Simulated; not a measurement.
Relaxed free-standing sheet of SnS:

```yaml
crystal:
  lattice:
    - [4.05369, 0.00000, 0.00000]
    - [0.00000, 4.38145, 0.00000]
    - [0.00000, 0.00000, 31.86973]
  periodic: [true, true, false]
  atoms:
    - { symbol: Sn, position: [0.75000, 0.61740, 0.45377] }
    - { symbol: S, position: [0.25000, 0.01902, 0.46590] }
    - { symbol: S, position: [0.75000, 0.51902, 0.53410] }
    - { symbol: Sn, position: [0.25000, 0.11740, 0.54623] }
```

These are results of DFT PBE+D3(BJ), scalar-relativistic, plane waves, PAW, not measurements. Plane waves to 420 eV, a k mesh through Γ of 8×6×1 on the computed 4-atom cell and Gaussian smearing (0.02 eV); no spin polarisation. The sheet is isolated along c (Coulomb cut-off).

Q: What do its bands look like near the Fermi level?

A: Path Γ–X–S–Y–Γ–S, 16 steps a segment, one row in 2; levels in eV from the Fermi level, bands counted among those of the PAW valence electrons:

| k (1/Å) | point | band 18 | band 19 | band 20 | band 21 | band 22 | band 23 |
| --- | --- | --- | --- | --- | --- | --- | --- |
| 0.000 | Γ | -2.38 | -2.29 | -0.84 | 0.95 | 2.49 | 2.90 |
| 0.097 |  | -2.38 | -2.22 | -0.87 | 0.98 | 2.58 | 2.91 |
| 0.194 |  | -2.36 | -2.06 | -0.94 | 1.08 | 2.65 | 2.81 |
| 0.291 |  | -2.33 | -1.83 | -1.06 | 1.25 | 2.11 | 2.85 |
| 0.388 |  | -2.31 | -1.60 | -1.22 | 1.48 | 1.56 | 2.60 |
| 0.484 |  | -2.32 | -1.39 | -1.39 | 1.11 | 1.76 | 2.33 |
| 0.581 |  | -2.37 | -1.52 | -1.27 | 0.84 | 1.96 | 2.10 |
| 0.678 |  | -2.45 | -1.55 | -1.31 | 0.84 | 1.50 | 2.11 |
| 0.775 | X | -2.56 | -1.45 | -1.45 | 1.10 | 1.10 | 2.21 |
| 0.865 |  | -2.63 | -1.44 | -1.44 | 1.06 | 1.06 | 2.38 |
| 0.954 |  | -2.76 | -1.52 | -1.52 | 1.14 | 1.14 | 2.67 |
| 1.044 |  | -2.89 | -1.71 | -1.71 | 1.43 | 1.43 | 2.88 |
| 1.133 |  | -3.08 | -1.91 | -1.91 | 1.82 | 1.82 | 3.06 |
| 1.223 |  | -3.33 | -2.03 | -2.03 | 2.20 | 2.20 | 3.21 |
| 1.313 |  | -3.60 | -2.08 | -2.08 | 2.49 | 2.49 | 3.35 |
| 1.402 |  | -3.81 | -2.09 | -2.09 | 2.66 | 2.66 | 3.46 |
| 1.492 | S | -3.88 | -2.09 | -2.09 | 2.72 | 2.72 | 3.52 |
| 1.589 |  | -3.75 | -2.10 | -2.10 | 2.68 | 2.68 | 3.48 |
| 1.686 |  | -3.46 | -2.09 | -2.09 | 2.55 | 2.55 | 3.42 |
| 1.783 |  | -3.14 | -2.02 | -2.02 | 2.32 | 2.32 | 3.34 |
| 1.879 |  | -2.93 | -1.80 | -1.80 | 2.02 | 2.02 | 3.16 |
| 1.976 |  | -2.86 | -1.47 | -1.47 | 1.68 | 1.68 | 2.90 |
| 2.073 |  | -2.84 | -1.20 | -1.20 | 1.38 | 1.38 | 2.67 |
| 2.170 |  | -2.75 | -1.14 | -1.14 | 1.26 | 1.26 | 2.56 |
| 2.267 | Y | -2.62 | -1.19 | -1.19 | 1.25 | 1.25 | 2.55 |
| 2.357 |  | -2.48 | -1.44 | -0.95 | 1.00 | 1.59 | 2.43 |
| 2.446 |  | -2.38 | -1.56 | -0.86 | 0.94 | 1.90 | 2.20 |
| 2.536 |  | -2.33 | -1.51 | -0.99 | 1.15 | 1.79 | 2.31 |
| 2.626 |  | -2.32 | -1.34 | -1.28 | 1.52 | 1.54 | 2.51 |
| 2.715 |  | -2.33 | -1.62 | -1.16 | 1.29 | 2.00 | 2.59 |
| 2.805 |  | -2.35 | -1.95 | -0.99 | 1.11 | 2.45 | 2.57 |
| 2.894 |  | -2.37 | -2.20 | -0.88 | 0.99 | 2.52 | 2.79 |
| 2.984 | Γ | -2.38 | -2.29 | -0.84 | 0.95 | 2.49 | 2.90 |
| 3.116 |  | -2.43 | -2.08 | -0.90 | 1.02 | 2.60 | 2.74 |
| 3.248 |  | -2.61 | -1.65 | -1.05 | 1.24 | 2.18 | 2.78 |
| 3.380 |  | -2.52 | -1.50 | -1.17 | 1.53 | 1.87 | 2.39 |
| 3.512 |  | -2.31 | -1.88 | -1.17 | 1.42 | 2.27 | 2.27 |
| 3.644 |  | -2.50 | -2.28 | -1.37 | 1.39 | 2.75 | 2.87 |
| 3.776 |  | -2.97 | -2.30 | -1.77 | 1.90 | 2.93 | 3.17 |
| 3.908 |  | -3.56 | -2.16 | -2.02 | 2.48 | 2.79 | 3.40 |
| 4.040 | S | -3.88 | -2.09 | -2.09 | 2.72 | 2.72 | 3.52 |

Band gap: 1.65 eV.

Cost: 1 run of about 3.1 core-minutes, on Arm Neoverse V1 (shared hosts).